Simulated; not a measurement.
input.yaml

```yaml
crystal:
  lattice:
    - [-1.6706380769, 1.6706380769, 4.2419771085]
    - [1.6706380769, -1.6706380769, 4.2419771085]
    - [1.6706380769, 1.6706380769, -4.2419771085]
  atoms:
    - { symbol: Ge, position: [0.6571860609, 0.6571860609, 0.0] }
    - { symbol: Ge, position: [0.3428139391, 0.3428139391, 0.0] }
    - { symbol: Mo, position: [0.0, 0.0, 0.0] }
basis:
  ecutwfc: 420
kpoints:
  mp_grid: { grid: [18, 18, 18] }
hamiltonian:
  xc: pbesol
scf:
  occupations: { method: gaussian, width: 0.1 }
output:
  forces: true
  stress: true
  eigenvalues: true
  populations: true
```

Launched with
```bash
dft run input.yaml --threads 1 --pin off --max-ram 1331MiB --backend cpu --events-out ev --progress --plain --runs-dir out
```

Theory: DFT PBEsol, scalar-relativistic, plane waves, PAW.

Abridged output:

```
Pseudopotentials: kind: paw
Pseudopotential: Ge, paw, valence charge 14, recommended cutoff 420 eV (normal)
Pseudopotential: Mo, paw, valence charge 14, recommended cutoff 420 eV (normal)
Functional definition: PBEsol
Crystal: 3 atoms, lattice volume = 47.358 Å³
Basis set: ecut = 420 eV, 907 PW (Γ), FFT grids on a1+a3, a2+a3, a3, exchange–correlation on 48×48×72 points (8 copies of the dense FFT grid, shifted against one another)
Bands: 26, of which v1, the nominal top of the filled ones, is band 21 counted from 1 (20 counted from 0)
Symmetry: 16 space group operations
Space group: I4/mmm (ITA 139), of the structure as read, at distance tolerance 3.6e-5 Å
k-points: 480 of 5832
Initial density: superposition of atomic densities (neutral atoms: chi_scale 0, normalization atom), corrected by the library's trained network
Initial wavefunctions: pseudopotential atomic-orbital guess
Functional: x = pbesol(κ = 0.804, μ = 0.12345679), c = pbesol(β = 0.046)
SCF iter   1: F=—  HF=-13405.079797 eV  |F-HF|=—  |Δ(HF+E_count)|=         —  Δρ=4.57e-3  dr2=9.34e-3  ethr=1.77e-3  ⟨swp⟩=5.4  Hψ=48534  notcnv=0
SCF iter   2: F=—  HF=-13405.078942 eV  |F-HF|=—  |Δ(HF+E_count)|=   8.55e-4  Δρ=2.41e-3  dr2=2.75e-3  ethr=2.22e-5  ⟨swp⟩=2.8  Hψ=26319  notcnv=0
SCF iter   3: F=—  HF=-13405.078516 eV  |F-HF|=—  |Δ(HF+E_count)|=   4.26e-4  Δρ=6.50e-4  dr2=2.19e-4  ethr=6.55e-6  ⟨swp⟩=2.0  Hψ=14296  notcnv=0
SCF iter   4: F=—  HF=-13405.078445 eV  |F-HF|=—  |Δ(HF+E_count)|=   7.13e-5  Δρ=2.23e-4  dr2=4.15e-5  ethr=5.20e-7  ⟨swp⟩=2.0  Hψ=20191  notcnv=0
SCF iter   5: F=—  HF=-13405.078431 eV  |F-HF|=—  |Δ(HF+E_count)|=   1.34e-5  Δρ=4.35e-5  dr2=1.75e-6  ethr=9.88e-8  ⟨swp⟩=2.0  Hψ=14903  notcnv=0
SCF iter   6: F=-13405.078431 eV  HF=-13405.078431 eV  |F-HF|=9.38e-9  |Δ(HF+E_count)|=   4.07e-7  Δρ=8.84e-6  dr2=2.51e-8  ethr=2.38e-10  ⟨swp⟩=5.4  Hψ=55263  notcnv=0
SCF 1 converged in 6 iterations: F = -13405.078431 eV  dr2 = 2.51e-8
SCF converged after 6 iterations
Free energy (F): -13405.078431 eV
Harris-Foulkes:  -13405.078431 eV  (|F-HF|=9.38e-9)
Internal energy: -13405.073855 eV  (E = F + TS)
E sigma→0 (E₀):  -13405.076143 eV
Entropy (-TS):   -0.004576 eV (-1.525 meV/atom)
Fermi energy:    15.894443 eV
--- Per-component energies (eV) ---
  E_band       = -216.625072
  E_kinetic    = 665.369256
  E_local      = -4783.731560  (includes V_loc(G=0)·N_el)
  E_nonlocal   = 985.349896
  E_hartree    = 2023.783852
  E_xc         = -333.613281
  E_vxc        = -359.663567  (∫ρ·V_xc dr)
  E_paw        = -7102.232726  (= ΣΔE_a)
  E_vpaw       = -771.518936  (= ΣTr[D̂ρ^β])
  E_aug_tail   = 0.000657  (compensation charges beyond the density's cutoff)
  E_ewald      = -4862.045120
  E_core_change = 2.045172  (= ΣΔE_core)
  E_smearing   = -0.004576  (= −TS)
--- Forces (eV/Å), atoms counted from 1 ---
  atom   1  Ge     0.00000000     0.00000000     0.37258219
  atom   2  Ge     0.00000000     0.00000000    -0.37258219
  atom   3  Mo     0.00000000     0.00000000     0.00000000
--- Stress (GPa, compression-positive) ---
       -7.727699       0.000000       0.000000
        0.000000      -7.727699       0.000000
        0.000000       0.000000     -11.011412
  P = ⅓ Tr σ = -8.8223 GPa (-88.223 kbar)
--- Band table (eV; the first three rows and the last of 480) ---
  k-point 0: bands = ["-44.8691", "-18.9792", "-18.9631", "-18.9631", "-8.6667", "-8.6586", "-8.6554", "-8.6319", "-8.6319", "-8.6016", "-8.6012", "-8.6012", "-8.5986", "-8.5612", "2.8408", "10.1393", "10.8792", "13.3714", "13.9217", "13.9217", "16.3177", "18.9316", "19.0592", "19.3087", "19.3087", "20.7037"]
  k-point 1: bands = ["-44.8685", "-18.9781", "-18.9678", "-18.9673", "-8.6675", "-8.6570", "-8.6561", "-8.6323", "-8.6316", "-8.6045", "-8.6028", "-8.6000", "-8.5945", "-8.5608", "2.9282", "10.2198", "10.7615", "13.3858", "13.7481", "14.1278", "16.0095", "18.4123", "18.8840", "19.3258", "19.3958", "20.2791"]
  k-point 2: bands = ["-44.8668", "-18.9811", "-18.9793", "-18.9752", "-8.6712", "-8.6579", "-8.6532", "-8.6333", "-8.6299", "-8.6075", "-8.6063", "-8.5959", "-8.5890", "-8.5591", "3.1865", "10.4431", "10.4992", "13.2940", "13.4335", "14.6080", "15.2288", "17.6158", "18.7506", "19.3522", "19.4250", "19.8825"]
  k-point 479: bands = ["-44.8690", "-18.9865", "-18.9632", "-18.9632", "-8.7326", "-8.6743", "-8.6743", "-8.6682", "-8.6474", "-8.5895", "-8.5690", "-8.5603", "-8.5603", "-8.5420", "4.5464", "5.5585", "13.1997", "14.6861", "15.3863", "15.3863", "15.8634", "15.8634", "16.3407", "18.3968", "19.7181", "23.2602"]
--- Löwdin populations: 3 sites ---
  site symbol q [e]
     0     Ge     13.9817
     1     Ge     13.9817
     2     Mo     13.9226
  spilling = 0.002712 (of n_electrons = 42.000000)
```

Self-consistency was reached.

Run time: the PBEsol single point behind this (3 atoms in its input) took 37 s on one thread (processor not recorded). The program was a development build.
